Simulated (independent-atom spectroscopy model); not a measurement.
## LiYbS₂: calculated X-ray and electron spectroscopy data

Density 5.02 g/cm³ (from a DFT-relaxed cell); formula mass 244 g/mol; mass fractions Li 2.8 %, Yb 70.9 %, S 26.3 %.

**Photoelectron survey.** Peak areas are calculated for a homogeneous solid (computed cross sections, dipole angular factors, TPP-2M paths, tabulated binding energies of the elements, no chemical shifts). The TPP-2M gap parameter is set to 0, which shortens the paths if the solid is an insulator. Listed are full shells bound by more than 14 eV, with kinetic energy above 150 eV and area above 1 % of the strongest (a doublet is listed only if both partners pass the cuts on binding and kinetic energy, and then whole if its stronger partner passes 1 %); Auger lines and the 2s levels of N, O and F are left out, and shallow levels are bands in real solids.

Conditions: photon energy 1486.7 eV, 90° between source and analyser.

```
binding energy (eV)  assignment  relative intensity
               24.1    Yb 5p3/2                 8.5
               30.3    Yb 5p1/2                 4.1
               52.0       Yb 5s                 4.6
              162.5     S 2p3/2                26.7
              163.6     S 2p1/2                13.6
              182.4    Yb 4d5/2               100.0
              191.2    Yb 4d3/2                68.7
              230.9        S 2s                39.2
              339.7    Yb 4p3/2                54.9
              388.7    Yb 4p1/2                23.0
              480.5       Yb 4s                19.6
```

**Electron mean free paths.** Computed with TPP-2M (inelastic) and free-atom Dirac partial waves (elastic, transport); the effective attenuation length for overlayers is L = λ(1 − 0.738 ω) with albedo ω = λ/(λ + λ_tr). The TPP-2M gap parameter is set to 0, which shortens the paths if the solid is an insulator. Both formulas are extrapolated above 2 keV.

TPP-2M valence count per formula unit: 21; free-electron plasmon energy 18.9 eV.

```
energy (eV)  inelastic λ (nm)  elastic (nm)  transport (nm)  albedo  attenuation length (nm)
        174             0.640         0.490            1.94   0.248                    0.523
        200             0.689         0.533            2.18   0.240                    0.567
        500              1.23         0.903            4.22   0.226                     1.03
       1000              2.05          1.35            8.06   0.203                     1.74
       1200              2.36          1.51            9.91   0.192                     2.02
       3000              4.89          2.69            30.7   0.137                     4.40
       4390              6.69          3.45            52.1   0.114                     6.13
       8000              11.1          5.19             124   0.082                     10.4
```

**X-ray fluorescence.** Calculated with the Sherman equation for a thick sample under monochromatic light: primary fluorescence only, ideal detector. Only a fixed set of main lines is modelled (Kα, Kβ; from Sc Lℓ, Lη, Lα, Lβ1-4,6,15, Lγ1-3; from Gd Mα and Mβ, which are rough), and Siegbahn partners within 80 eV are merged at their weighted mean. Lines under 1 keV or 0.3 % are left out.

Conditions: 17.479 keV photons, incidence 45°, take-off 45° from the surface.

```
energy (keV)  assignment  relative intensity  depth (μm)
       1.521    Yb Mα1,2                 3.0         1.2
       1.570       Yb Mβ                0.36        0.50
       2.307     S Kα1,2                0.39        0.65
       6.545       Yb Lℓ                 3.5         5.2
       7.411    Yb Lα1,2               100.0         6.6
       7.580       Yb Lη                 1.7         6.9
       8.313      Yb Lβ4                13.7         8.1
       8.402      Yb Lβ1                75.7         8.2
       8.456      Yb Lβ6                 1.3         8.3
       8.537      Yb Lβ3                19.0         8.4
       8.757   Yb Lβ2,15                22.8         8.8
       9.780      Yb Lγ1                 9.9         6.1
      10.121    Yb Lγ2,3                 5.0         5.1
```

The depth is the 1/e sampling depth of each line in this geometry.

**Photon attenuation.** Computed as the mass-weighted sum of elemental attenuation coefficients from the Elam tables.

```csv
hν (keV),μ/ρ (cm²/g),half-value layer (mm),photo (%),coherent (%),incoherent (%)
8.048,125.3,0.0110,96.9,3.0,0.0
15,88.63,0.0156,97.7,2.3,0.1
19,47.65,0.0290,96.7,3.2,0.2
30,14.26,0.0968,93.5,5.8,0.7
40,6.672,0.207,90.2,8.1,1.7
50,3.730,0.370,86.7,10.3,3.1
251,0.3267,4.23,64.0,7.2,28.8
469,0.1242,11.1,33.2,5.8,61.0
511,0.1128,12.2,29.7,5.4,64.9
661.7,0.08774,15.7,20.8,4.2,75.0
```
